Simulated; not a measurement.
Formation energy of Ti2Co

Method: PBE with spin–orbit coupling; two-component spinors; PAW, 420 eV, Γ-centred 8×8×8 mesh, 0.05 eV Gaussian smearing; PAW files: the program's generated set soft_2.

The chain of runs began from a cell as deposited in COD, expanded in volume. The relaxed cell keeps the space group but stands far from the database's in volume, proportions or bond lengths, so the results may not describe the measured structure. The database's entry of this formula in the relaxed cell's space group, Fd-3m, has axes of 6.730 × 6.730 × 6.730 Å and 12.70 Å³/atom (1952), the relaxed one 7.115 × 7.115 × 7.115 Å and 15.01.

The structure is cubic, space group Fd-3m (No. 227). Conventional cell: a = 7.115 Å, b = 7.115 Å, c = 7.115 Å, α = 90.00°, β = 90.00°, γ = 90.00°. Around Ti (site symmetry -3m) lie 6 Ti at 2.52 Å. Co (site symmetry -43m) is surrounded by 12 Ti at 2.95 Å and 4 Co at 3.08 Å. (Shells end 15 % past the nearest neighbour.)

The elements were computed in their standard states with the same datasets, cutoff and functional. The compound's run is ferromagnetic, with site spin moments Co 1.23 μB. Total energies depend on the potentials used, so only differences within one code and one set of settings carry meaning.

Energy of the relaxed cell (6 atoms, smearing extrapolated to zero): -20249.125 eV. Elements, in eV/atom: Ti -2499.736, Co -5126.403.

Q: What is the formation energy?

A: [-20249.125 − (4 × -2499.736 + 2 × -5126.403)] / 6 = 0.44 eV/atom, or 42 kJ per mole of atoms.

The value is for 0 K, without zero-point energy. A positive value means that this structure is unstable even against the elements at this level.

Site moments are of spin, integrated over Gaussian weights of 0.5 Å, which gives about a tenth less on f atoms than spheres do. No antiparallel order was tried.

The run behind this (6 atoms in its input, 3 SCF iterations) needed 6.3 min (wall time) on 4 threads of Arm Neoverse V2, with a peak memory of 2.9 GiB. Command: `dft run input.yaml --threads 4 --pin off --max-ram 7168MiB --backend cpu --events-out ev --progress --plain --runs-dir out`. The host was shared with other jobs. The program was a development build.
